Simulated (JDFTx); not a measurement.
# SnSeS (P3m1) in JDFTx: reference runs

How does SnSeS come out in PBEsol? The cell is run as given and disturbed.

All numbers are computed with JDFTx 1.7.0 (patched build); they aren't measurements. Logs are shortened: lines on timing, memory, paths and dates and some standing lists are left out, and cuts for length are marked. The log counts tension as positive stress, the text compression.

## Step 1: The structure

The structure is trigonal, space group P3m1 (No. 156). The conventional cell has a = 3.760 Å, b = 3.760 Å, c = 6.364 Å, α = 90.00°, β = 90.00°, γ = 120.00°. Sn (site symmetry 3m) is surrounded by 3 S at 2.61 Å and 3 Se at 2.69 Å. Around Se (site symmetry 3m) lie 3 Sn at 2.69 Å. S (site symmetry 3m) has 3 Sn at 2.61 Å as nearest neighbours.

The cell comes from a database or a generator and needn't be the stable form of this composition.

## Step 2: Single point, PBEsol

File SnSeS.in:

```
lattice \
    7.1057532950    -3.5528766475     0.0000000000 \
    0.0000000000     6.1537628664     0.0000000000 \
    0.0000000000     0.0000000000    12.0262643192
coords-type Lattice
ion Sn     0.3333333333     0.6666666667     0.0076460600 1
ion Se     0.0000000000     0.0000000000     0.7577104000 1
ion S      0.6666666667     0.3333333333     0.2346445400 1

ion-species pseudo/Sn.upf
ion-species pseudo/Se.upf
ion-species pseudo/S.upf
elec-cutoff 43 344
elec-ex-corr gga-PBEsol
kpoint-folding 8 8 4
elec-smearing Fermi 0.0018374661
elec-n-bands 25
electronic-SCF nIterations 100 energyDiffThreshold 1e-09
electronic-minimize nIterations 30 energyDiffThreshold 1e-7
converge-empty-states yes
forces-output-coords Cartesian

dump-name run.$VAR
dump End Ecomponents EigStats BandEigs Kpoints Forces Stress
```

Potentials or basis: PseudoDojo-SR-PBEsol-0.4.1-standard with smoothed tails.

The run is started by

```
jdftx -c 1 -i SnSeS.in -o SnSeS.out
```

Log:

```text
*************** JDFTx 1.7.0 (patched build) ***************

Input parsed successfully to the following command list (including defaults):
[... the input with its defaults ...]

---------- Setting up symmetries ----------

Found 24 point-group symmetries of the bravais lattice
Found 6 space-group symmetries with basis
Applied RMS atom displacement 3.34968e-10 bohrs to make symmetries exact.

---------- Initializing the Grid ----------
R =
[      7.10575     -3.55288            0  ]
[            0      6.15376            0  ]
[            0            0      12.0263  ]
unit cell volume = 525.874
G =
[   0.884239   0.510516         -0  ]
[          0    1.02103          0  ]
[          0         -0   0.522455  ]
Minimum fftbox size, Smin = [  60  60  104  ]
Chosen fftbox size, S = [  60  60  108  ]

---------- Initializing tighter grid for wavefunction operations ----------
R =
[      7.10575     -3.55288            0  ]
[            0      6.15376            0  ]
[            0            0      12.0263  ]
unit cell volume = 525.874
G =
[   0.884239   0.510516         -0  ]
[          0    1.02103          0  ]
[          0         -0   0.522455  ]
Minimum fftbox size, Smin = [  44  44  72  ]
Chosen fftbox size, S = [  48  48  72  ]

---------- Exchange Correlation functional ----------
Initalized PBEsol GGA exchange.
Initalized PBEsol GGA correlation.

---------- Setting up pseudopotentials ----------
Width of ionic core gaussian charges (only for fluid interactions / plotting) set to 0

Reading pseudopotential file 'pseudo/Sn.upf':
  'Sn' pseudopotential, 'PBESOL' functional
  Generated using ONCVPSP code by D. R. Hamann
  14 valence electrons, 3 orbitals, 6 projectors, 1001 radial grid points, with lMax = 2
    4D    l: 2   occupation: 10.0   eigenvalue: -0.947846
    5S    l: 0   occupation:  2.0   eigenvalue: -0.389375
    5P    l: 1   occupation:  2.0   eigenvalue: -0.136297
  Core radius for overlap checks: 2.33 bohrs.

Reading pseudopotential file 'pseudo/Se.upf':
  'Se' pseudopotential, 'PBESOL' functional
  Generated using ONCVPSP code by D. R. Hamann
  16 valence electrons, 3 orbitals, 6 projectors, 1001 radial grid points, with lMax = 2
    3D    l: 2   occupation: 10.0   eigenvalue: -1.952113
    4S    l: 0   occupation:  2.0   eigenvalue: -0.635470
    4P    l: 1   occupation:  4.0   eigenvalue: -0.239251
  Core radius for overlap checks: 1.83 bohrs.

Reading pseudopotential file 'pseudo/S.upf':
  'S' pseudopotential, 'PBESOL' functional
  Generated using ONCVPSP code by D. R. Hamann
  6 valence electrons, 2 orbitals, 6 projectors, 1001 radial grid points, with lMax = 2
    3S    l: 0   occupation:  2.0   eigenvalue: -0.631879
    3P    l: 1   occupation:  4.0   eigenvalue: -0.256451
  Core radius for overlap checks: 1.58 bohrs.

Initialized 3 species with 3 total atoms.

Folded 1 k-points by 8x8x4 to 256 k-points.

---------- Setting up k-points, bands, fillings ----------
Adding inversion symmetry to k-mesh for non-inversion-symmetric unit cell.
Reduced to 35 k-points under symmetry.
Computing the number of bands and number of electrons
Calculating initial fillings.
nElectrons:  36.000000   nBands: 25   nStates: 35

----- Setting up reduced wavefunction bases (one per k-point) -----
average nbasis = 7080.770 , ideal nbasis = 7082.365

---------- Setting up ewald sum ----------
Optimum gaussian width for ewald sums = 2.681331 bohr.
Real space sum over 1521 unit cells with max indices [  6  6  4  ]
Reciprocal space sum over 2873 terms with max indices [  6  6  8  ]

---------- Allocating electronic variables ----------
Initializing wave functions:  linear combination of atomic orbitals
Note: number of bands (25) exceeds available atomic orbitals (22)
Sn pseudo-atom occupations:   s ( 2 )  p ( 2 )  d ( 10 )
Se pseudo-atom occupations:   s ( 2 )  p ( 4 )  d ( 10 )
S pseudo-atom occupations:   s ( 2 )  p ( 4 )
	FillingsUpdate:  mu: +0.295707655  nElectrons: 36.000000
LCAOMinimize: Iter:   0  F: -189.2480271220746033  |grad|_K:  3.675e-03  alpha:  1.000e+00
	FillingsUpdate:  mu: +0.274976196  nElectrons: 36.000000
LCAOMinimize: Iter:   1  F: -189.3070008532217230  |grad|_K:  3.265e-04  alpha:  3.563e-01  linmin: -3.128e-01  cgtest:  8.919e-01
LCAOMinimize: Encountered beta<0, resetting CG.
[... 8 lines of inner loops ...]
LCAOMinimize: Iter:   5  F: -189.3074887186184299  |grad|_K:  1.208e-06  alpha:  6.895e-01  linmin: -3.020e-06  cgtest: -1.910e-05
	FillingsUpdate:  mu: +0.273935323  nElectrons: 36.000000
LCAOMinimize: Iter:   6  F: -189.3074887230707191  |grad|_K:  1.765e-07  alpha:  2.789e-01  linmin: -1.101e-04  cgtest:  2.417e-04
LCAOMinimize: Converged (|Delta F|<1.000000e-06 for 2 iters).

-------- Electronic minimization -----------
Will mix electronic density at each iteration.
	FillingsUpdate:  mu: +0.273935323  nElectrons: 36.000000
	FillingsUpdate:  mu: +0.257276548  nElectrons: 36.000000
SCF: Cycle:  0   F: -189.347904876716655   dF: -4.042e-02   |Residual|: 1.083e-01   |deigs|: 1.053e-01
	FillingsUpdate:  mu: +0.255462175  nElectrons: 36.000000
SCF: Cycle:  1   F: -189.398609324886365   dF: -5.070e-02   |Residual|: 4.428e-02   |deigs|: 1.300e-02
	FillingsUpdate:  mu: +0.257839868  nElectrons: 36.000000
SCF: Cycle:  2   F: -189.408014737421780   dF: -9.405e-03   |Residual|: 1.531e-02   |deigs|: 4.869e-03
	FillingsUpdate:  mu: +0.259885953  nElectrons: 36.000000
SCF: Cycle:  3   F: -189.408264889779304   dF: -2.502e-04   |Residual|: 5.460e-03   |deigs|: 2.362e-03
	FillingsUpdate:  mu: +0.261006953  nElectrons: 36.000000
SCF: Cycle:  4   F: -189.408389188541463   dF: -1.243e-04   |Residual|: 2.684e-03   |deigs|: 1.293e-03
	FillingsUpdate:  mu: +0.261317616  nElectrons: 36.000000
SCF: Cycle:  5   F: -189.408392739991172   dF: -3.551e-06   |Residual|: 7.737e-04   |deigs|: 3.854e-04
	FillingsUpdate:  mu: +0.261497870  nElectrons: 36.000000
SCF: Cycle:  6   F: -189.408396140181395   dF: -3.400e-06   |Residual|: 2.550e-04   |deigs|: 2.077e-04
	FillingsUpdate:  mu: +0.261503597  nElectrons: 36.000000
SCF: Cycle:  7   F: -189.408396561579281   dF: -4.214e-07   |Residual|: 1.179e-04   |deigs|: 2.113e-05
	FillingsUpdate:  mu: +0.261506519  nElectrons: 36.000000
SCF: Cycle:  8   F: -189.408396770856115   dF: -2.093e-07   |Residual|: 4.169e-05   |deigs|: 1.888e-05
	FillingsUpdate:  mu: +0.261505019  nElectrons: 36.000000
SCF: Cycle:  9   F: -189.408396852359772   dF: -8.150e-08   |Residual|: 2.377e-05   |deigs|: 2.133e-05
	FillingsUpdate:  mu: +0.261505932  nElectrons: 36.000000
SCF: Cycle: 10   F: -189.408396894591704   dF: -4.223e-08   |Residual|: 8.672e-06   |deigs|: 1.574e-05
	FillingsUpdate:  mu: +0.261505262  nElectrons: 36.000000
SCF: Cycle: 11   F: -189.408396911592860   dF: -1.700e-08   |Residual|: 3.934e-06   |deigs|: 1.018e-05
	FillingsUpdate:  mu: +0.261505446  nElectrons: 36.000000
SCF: Cycle: 12   F: -189.408396922239064   dF: -1.065e-08   |Residual|: 3.806e-06   |deigs|: 1.484e-05
	FillingsUpdate:  mu: +0.261505509  nElectrons: 36.000000
SCF: Cycle: 13   F: -189.408396925787713   dF: -3.549e-09   |Residual|: 4.052e-06   |deigs|: 8.223e-06
	FillingsUpdate:  mu: +0.261505470  nElectrons: 36.000000
SCF: Cycle: 14   F: -189.408396928372895   dF: -2.585e-09   |Residual|: 9.617e-06   |deigs|: 1.698e-05
	FillingsUpdate:  mu: +0.261505677  nElectrons: 36.000000
SCF: Cycle: 15   F: -189.408396929192634   dF: -8.197e-10   |Residual|: 2.860e-06   |deigs|: 1.166e-05
	FillingsUpdate:  mu: +0.261505726  nElectrons: 36.000000
SCF: Cycle: 16   F: -189.408396929649285   dF: -4.567e-10   |Residual|: 1.233e-06   |deigs|: 8.986e-06
SCF: Converged (|Delta E|<1.000000e-09 for 2 iters).

Setting wave functions to eigenvectors of Hamiltonian
Converging empty states (this may take a while): |deigs|: 1.063e-04

# Stress tensor in Cartesian coordinates [Eh/a0^3]:
[  2.63381e-05            0            0  ]
[            0  2.63381e-05            0  ]
[            0            0  -1.5603e-06  ]

# Ionic positions in lattice coordinates:
ion Sn   0.333333333333333   0.666666666666667   0.007646060000000 1
ion Se  -0.000000000000000   0.000000000000000   0.757710400000000 1
ion S   0.666666666666667   0.333333333333333   0.234644540000000 1

# Forces in Cartesian coordinates:
force Sn   0.000000000000000  -0.000000000000000  -0.000107886424523 1
force Se   0.000000000000000   0.000000000000000  -0.001490471256579 1
force S   0.000000000000000  -0.000000000000000   0.001582264682051 1

# Energy components:
   Eewald =     -103.5721911497871446
       EH =       71.7317489040643039
     Eloc =     -185.9867528125544709
      Enl =      -73.3945555427406617
      Exc =      -48.9551556882648882
 Exc_core =       21.3874239120294050
       KE =      129.3810858064591116
-------------------------------------
     Etot =     -189.4083965707943094
       TS =        0.0000003588549791
-------------------------------------
        F =     -189.4083969296492853

IonicMinimize: Iter:   0  F: -189.408396929649285  |grad|_K:  7.255e-04
IonicMinimize: None of the convergence criteria satisfied after 0 iterations.

#--- Lowdin population analysis ---
# oxidation-state Sn +0.651
# oxidation-state Se -0.213
# oxidation-state S -0.313

Dumping 'run.eigStats' ...
	eMin: -1.470880 at state 2 ( [ +0.000000 +0.000000 +0.500000 ] spin 0 )
	HOMO: +0.243613 at state 2 ( [ +0.000000 +0.000000 +0.500000 ] spin 0 )
	mu  : +0.261506
	LUMO: +0.277422 at state 17 ( [ +0.000000 +0.500000 +0.500000 ] spin 0 )
	eMax: +0.635096 at state 16 ( [ +0.000000 +0.500000 +0.250000 ] spin 0 )
	HOMO-LUMO gap: +0.033810
	Optical gap  : +0.047879 at state 0 ( [ +0.000000 +0.000000 +0.000000 ] spin 0 )
Done!
[note: mu as printed may lie anywhere between the filled and the empty levels]
```

It took 7.4 min on 1 thread of Arm Neoverse V1, shared host; peak memory 0.36 GiB.

Results:

| Property | Result |
| --- | --- |
| Free energy | -5154.0650 eV |
| Pressure | -0.5 GPa |
| Largest force | 0.081 eV/Å |
| Band gap on the k mesh | 0.92 eV, indirect (least direct gap 1.30 eV) |
| Loewdin charges | Sn +0.65; Se -0.21; S -0.31 e |

Forces on the atoms (eV/Å):
```
Sn   0.000  0.000 -0.006
Se   0.000  0.000 -0.077
S    0.000  0.000  0.081
```

Caveat: spin-orbit coupling is left out, which moves the levels of the heavy elements; this functional lacks dispersion, which binds the layers, so the pressure and a relaxed spacing across them are unreliable. A k mesh can miss the band edges.

## Step 3: Single point, PBEsol (atoms moved at random, drawn with an rms of 0.05 Å)

Changes to SnSeS.in since step 2:

```diff
@@ -5,5 +5,5 @@
 coords-type Lattice
-ion Sn     0.3333333333     0.6666666667     0.0076460600 1
-ion Se     0.0000000000     0.0000000000     0.7577104000 1
-ion S      0.6666666667     0.3333333333     0.2346445400 1
+ion Sn     0.3249220000     0.6488380000     0.0049950000 1
+ion Se     0.0025770000     0.0064150000     0.7580380000 1
+ion S      0.6596950000     0.3278400000     0.2348170000 1
 
@@ -23,2 +23,2 @@
 dump-name run.$VAR
-dump End Ecomponents EigStats BandEigs Kpoints Forces Stress
+dump End Ecomponents EigStats BandEigs Kpoints Forces Stress ElecDensity Dtot KEdensity
```

Potentials or basis: PseudoDojo-SR-PBEsol-0.4.1-standard with smoothed tails.

The run is started by

```
jdftx -c 1 -i SnSeS.in -o SnSeS.out
```

Log:

```text
*************** JDFTx 1.7.0 (patched build) ***************

Input parsed successfully to the following command list (including defaults):
[... the input with its defaults ...]

---------- Setting up symmetries ----------

Found 24 point-group symmetries of the bravais lattice
Found 1 space-group symmetries with basis
Applied RMS atom displacement 0 bohrs to make symmetries exact.

---------- Initializing the Grid ----------
R =
[      7.10575     -3.55288            0  ]
[            0      6.15376            0  ]
[            0            0      12.0263  ]
unit cell volume = 525.874
G =
[   0.884239   0.510516         -0  ]
[          0    1.02103          0  ]
[          0         -0   0.522455  ]
Minimum fftbox size, Smin = [  60  60  104  ]
Chosen fftbox size, S = [  60  60  108  ]

---------- Initializing tighter grid for wavefunction operations ----------
R =
[      7.10575     -3.55288            0  ]
[            0      6.15376            0  ]
[            0            0      12.0263  ]
[... 127 lines left out ...]
ion Sn   0.324922000000000   0.648838000000000   0.004995000000000 1
ion Se   0.002577000000000   0.006415000000000   0.758038000000000 1
ion S   0.659695000000000   0.327840000000000   0.234817000000000 1

# Forces in Cartesian coordinates:
force Sn  -0.001186830667853   0.007400459128206   0.006264744876372 1
force Se   0.000016115648079  -0.006018771322929  -0.005322893888830 1
force S   0.001163532169337  -0.001371360618344  -0.000941995222698 1

# Energy components:
   Eewald =     -103.2667930139185017
       EH =       72.0169287010462540
     Eloc =     -186.5784310599696028
      Enl =      -73.3910958316857176
      Exc =      -48.9562252980498940
 Exc_core =       21.3874237190467333
       KE =      129.3804029341704620
-------------------------------------
     Etot =     -189.4077898493602845
       TS =        0.0000003063848086
-------------------------------------
        F =     -189.4077901557450900

IonicMinimize: Iter:   0  F: -189.407790155745090  |grad|_K:  4.270e-03
IonicMinimize: None of the convergence criteria satisfied after 0 iterations.

#--- Lowdin population analysis ---
# oxidation-state Sn +0.652
# oxidation-state Se -0.208
# oxidation-state S -0.318

Dumping 'run.eigStats' ...
	eMin: -1.472858 at state 2 ( [ +0.000000 +0.000000 +0.500000 ] spin 0 )
	HOMO: +0.244641 at state 2 ( [ +0.000000 +0.000000 +0.500000 ] spin 0 )
	mu  : +0.261185
	LUMO: +0.276190 at state 116 ( [ +0.500000 +0.000000 +0.500000 ] spin 0 )
	eMax: +0.637124 at state 16 ( [ +0.000000 +0.500000 +0.250000 ] spin 0 )
	HOMO-LUMO gap: +0.031550
	Optical gap  : +0.047175 at state 0 ( [ +0.000000 +0.000000 +0.000000 ] spin 0 )
WARNING: the last solve of the electrons (or of bands or displaced states from it) ended unconverged.
Done!
[note: mu as printed may lie anywhere between the filled and the empty levels]
```

Run time: 27 min. Hardware: 1 thread of Arm Neoverse V1, shared host; peak memory 1.2 GiB.

What came out:

* Free energy: -5154.0485 eV
* Pressure: -0.3 GPa
* Largest force: 0.502 eV/Å
* Band gap on the k mesh: 0.86 eV, indirect (least direct gap 1.28 eV)
* Loewdin charges: Sn +0.65; Se -0.21; S -0.32 e

Forces in eV/Å, atoms in the order of the input:
```
Sn  -0.061  0.381  0.322
Se   0.001 -0.309 -0.274
S    0.060 -0.071 -0.048
```

Stress tensor (GPa, compression positive):
```
-0.91  0.00  0.16
 0.00 -0.38  0.75
 0.16  0.75  0.29
```

Caveat: the empty levels aren't tightly converged; spin-orbit coupling is left out, which moves the levels of the heavy elements. A k mesh can miss the band edges.
